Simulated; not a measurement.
Sensitivity of the gradients in K2ZrSi3O9 to the input

This input was run with an electronic-structure code:

```yaml
crystal:
  lattice:
    - [6.936, 0.0, 0.0]
    - [-3.468, 6.0067522006, 0.0]
    - [0.0, 0.0, 10.1822]
  atoms:
    - { symbol: K, position: [0.3333333333, 0.6666666667, 0.054704619] }
    - { symbol: K, position: [0.6666666667, 0.3333333333, 0.554704619] }
    - { symbol: K, position: [0.6666666667, 0.3333333333, 0.945295381] }
    - { symbol: K, position: [0.3333333333, 0.6666666667, 0.445295381] }
    - { symbol: Zr, position: [0.0, 0.0, 0.0] }
    - { symbol: Zr, position: [0.0, 0.0, 0.5] }
    - { symbol: Si, position: [0.3859122538, 0.2640874882, 0.25] }
    - { symbol: Si, position: [0.1218247657, 0.3859122538, 0.75] }
    - { symbol: Si, position: [0.7359125118, 0.1218247657, 0.25] }
    - { symbol: Si, position: [0.6140877462, 0.7359125118, 0.75] }
    - { symbol: Si, position: [0.8781752343, 0.6140877462, 0.25] }
    - { symbol: Si, position: [0.2640874882, 0.8781752343, 0.75] }
    - { symbol: O, position: [0.4807754855, 0.0874576799, 0.25] }
    - { symbol: O, position: [0.3933178056, 0.4807754855, 0.75] }
    - { symbol: O, position: [0.9125423201, 0.3933178056, 0.25] }
    - { symbol: O, position: [0.5192245145, 0.9125423201, 0.75] }
    - { symbol: O, position: [0.6066821944, 0.5192245145, 0.25] }
    - { symbol: O, position: [0.0874576799, 0.6066821944, 0.75] }
    - { symbol: O, position: [0.2544773114, 0.243013717, 0.1154989883] }
    - { symbol: O, position: [0.0114635944, 0.2544773114, 0.6154989883] }
    - { symbol: O, position: [0.756986283, 0.0114635944, 0.1154989883] }
    - { symbol: O, position: [0.7455226886, 0.756986283, 0.6154989883] }
    - { symbol: O, position: [0.9885364056, 0.7455226886, 0.1154989883] }
    - { symbol: O, position: [0.243013717, 0.9885364056, 0.6154989883] }
    - { symbol: O, position: [0.7455226886, 0.756986283, 0.8845010117] }
    - { symbol: O, position: [0.9885364056, 0.7455226886, 0.3845010117] }
    - { symbol: O, position: [0.243013717, 0.9885364056, 0.8845010117] }
    - { symbol: O, position: [0.2544773114, 0.243013717, 0.3845010117] }
    - { symbol: O, position: [0.0114635944, 0.2544773114, 0.8845010117] }
    - { symbol: O, position: [0.756986283, 0.0114635944, 0.3845010117] }
kpoints:
  mp_grid: { grid: [4, 4, 2], shift: [0.5, 0.5, 0.5] }
scf:
  occupations: { method: fermi_dirac, width: 0.02 }
hamiltonian:
  xc: rpbe
  pseudopotentials: { kind: paw }
  hubbard: { sites: [{ species: Zr, l: d, u_eff: 5.0 }], double_counting: amf }
output:
  forces: true
  stress: true
  populations: true
  efg:
    quadrupole_moments_barn: { K: 0.0603, Zr: -0.176, O: -0.02558 }
    contact_densities: true
```

It converged. Of its output the block on the nuclei alone is shown, without the SCF iterations, energies, forces and stress (one atom of each set):

```
--- PAW observables at the nuclei: V_zz in 10²¹ V/m², potentials from the cell's mean, atoms counted from 1 ---
  atom   1  K  V_zz =    +2.824101   η = 0.0000   by run symmetry: allowed   C_q = +4.1177 MHz
            electrostatic potential = -2065.847243 V   contact ρ = 34793.708480 e/Å³
  atom   5  Zr V_zz =    -0.240200   η = 0.0017   by run symmetry: allowed   C_q = +1.0222 MHz
            electrostatic potential = -5919.379038 V   contact ρ = 490785.697306 e/Å³
  atom   7  Si V_zz =    +3.139712   η = 0.9388   by run symmetry: allowed
            electrostatic potential = -1356.945721 V   contact ρ = 12815.969502 e/Å³
  atom  13  O  V_zz =    +7.949359   η = 0.4061   by run symmetry: allowed   C_q = -4.9169 MHz
            electrostatic potential = -620.746267 V   contact ρ = 2158.888967 e/Å³
  atom  19  O  V_zz =    +5.284288   η = 0.1659   by run symmetry: allowed   C_q = -3.2684 MHz
            electrostatic potential = -621.611070 V   contact ρ = 2159.827032 e/Å³
```

(1) Can these gradients be trusted, and how do they compare with a run on standard settings?

Answers

(1) As results of these settings, within the limits told below. Against the standard input the change is `kpoints.mp_grid.shift`: not typed → [0.5, 0.5, 0.5]; `hamiltonian.xc`: pbe → rpbe; `hamiltonian.hubbard`: not typed → {sites: [{species: Zr, l: d, u_eff: 5.0}], double_counting: amf}. A site carries the number of its first atom; V_zz in 10²¹ V/m².

| site | V_zz standard | η standard | V_zz here | η here |
| --- | --- | --- | --- | --- |
| K | 2.82 | 0.00 | 2.82 | 0.00 |
| Zr | -0.24 | 0.00 | -0.24 | 0.00 |
| Si | 3.13 | 0.95 | 3.14 | 0.94 |
| O13 | 7.84 | 0.41 | 7.95 | 0.41 |
| O19 | 4.98 | 0.13 | 5.28 | 0.17 |

The largest change of V_zz is on O19, from 4.98 to 5.28. In per cent, |V_zz| changes by 0 on K, 0 on Si, +1 to +6 on O (all sites that start above 0.5). Its pressure is 6 GPa, against 3 GPa in the reference run. New warnings: symmetry narrowed by mesh.

On the reference run: Without spin–orbit coupling (the program notes it for Zr) the gradients can shift by some per cent, and by up to a factor of two, as the program warns.

Run times: of two timed runs behind this (inputs of 30 atoms), the shorter took 66 s of wall time and the longer 2.7 min, on one thread of Arm Neoverse V1. Launch command: `dft run input.yaml --threads 1 --pin off --max-ram 3072MiB --backend cpu --events-out ev --progress --plain --runs-dir out`. The hosts were shared, and the program was a development build.
